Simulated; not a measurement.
BeTe: computed properties

Level of theory: DFT PBE, scalar-relativistic, plane waves, PAW.

Settings: cutoff 420 eV, Γ-centred mesh 9×9×4 on the computed 4-atom cell, Gaussian smearing of 0.02 eV; no spin polarisation.

The structure is relaxed at this level of theory with its symmetry kept. This wurtzite form isn't the usual stable structure of the compound.

The structure is hexagonal, space group P6_3mc (No. 186). Conventional cell: a = 3.990 Å, b = 3.990 Å, c = 6.586 Å, α = 90.00°, β = 90.00°, γ = 120.00°. Around Be (site symmetry 3m) lie 4 Te at 2.45 to 2.46 Å. Around Te (site symmetry 3m) lie 4 Be at 2.45 to 2.46 Å.

| Property | Result |
| --- | --- |
| Volume per atom | 22.70 Å³ |
| Formation energy from the elements' standard states (uncorrected) | -0.356 eV/atom |
| Kohn–Sham band gap | 2.24 eV |
| Löwdin character of the top 1 eV of the valence band | Te 5p 89 %, unprojected 10 % |
| Bader charges (e) | Be (2 in the cell) 1.47, Te (2 in the cell) -1.47 |

Spin-orbit coupling is left out, which matters for the bands of heavy elements.

Cost: 1 run of about 1.1 core-minutes, on Intel Xeon Platinum 8375C (Ice Lake) (shared hosts).